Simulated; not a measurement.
## A run on Hf2Si that went wrong

Intended: Hf2Si, PBEsol, plane waves and PAW. The input:

```yaml
crystal:
  lattice:
    - [-3.275352224, 3.275352224, 2.582823393]
    - [3.275352224, -3.275352224, 2.582823393]
    - [3.275352224, 3.275352224, -2.582823393]
  atoms:
    - { symbol: Hf, position: [0.84351362, 0.65648638, 0.5] }
    - { symbol: Hf, position: [0.34351362, 0.84351362, 0.18702724] }
    - { symbol: Hf, position: [0.15648638, 0.34351362, 0.5] }
    - { symbol: Hf, position: [0.65648638, 0.15648638, 0.81297276] }
    - { symbol: Si, position: [0.75, 0.75, 0.0] }
    - { symbol: Si, position: [0.25, 0.25, 0.0] }
basis:
  ecutwfc: 420
kpoints:
  mp_grid: { grid: [10, 10, 10] }
hamiltonian:
  xc: hse
scf:
  occupations: { method: gaussian, width: 0.1 }
output:
  forces: true
  stress: true
  eigenvalues: true
```

Command:

```bash
dft run input.yaml --threads 1 --pin off --max-ram 2560MiB --backend cpu --events-out ev --progress --plain --runs-dir out
```

Output, shortened:

```text
Error: YAML parse error: error: line 18 column 7: hamiltonian.xc: unknown variant `hse`, expected one of `lda`, `lda-pw`, `pw92`, `pbe`, `pbesol`, `rpbe`, `revpbe`, `blyp`, `pbe0`, `revpbe0`, `b3lyp`, `b3lyp5`, `hse06`, `wpbeh`, `hiss`, `lc_wpbe`, `cam_b3lyp`, `hf`, `r2scan`, `r2scanh`, `r2scan0`, `r2scan50`
  --> <input>:18:7
   |
16 |   mp_grid: { grid: [10, 10, 10] }
17 | hamiltonian:
18 |   xc: hse
   |       ^ hamiltonian.xc: unknown variant `hse`, expected one of `lda`, `lda-pw`, `pw92`, `pbe`, `pbesol`, `rpbe`, `revpbe`, `blyp`, `pbe0`, `revpbe0`, `b3lyp`, `b3lyp5`, `hse06`, `wpbeh`, `hiss`, `lc_wpbe`, `cam_b3lyp`, `hf`, `r2scan`, `r2scanh`, `r2scan0`, `r2scan50`
19 | scf:
20 |   occupations: { method: gaussian, width: 0.1 }
   |
```

Task: Which fault does the input hold?
A. A functional's name that the program doesn't know
B. Too few SCF iterations allowed
C. One k-point for a metal
D. An unconverged density accepted at the iteration limit
E. A smearing that washes the moments out

Result: A. The name isn't in the program's list. The cure is a listed name.

Mended input, as a difference:

```diff
 hamiltonian:
-  xc: hse
+  xc: pbesol
```

Result of the mended run: a pressure of -2.40 GPa, a largest force of 0.044 eV/Å, no gap.

Time of the mended run: 80 s on 1 thread of Intel(R) Xeon(R) Processor @ 2.50GHz (Skylake/Cascade Lake), on a shared host, peak memory 0.77 GiB.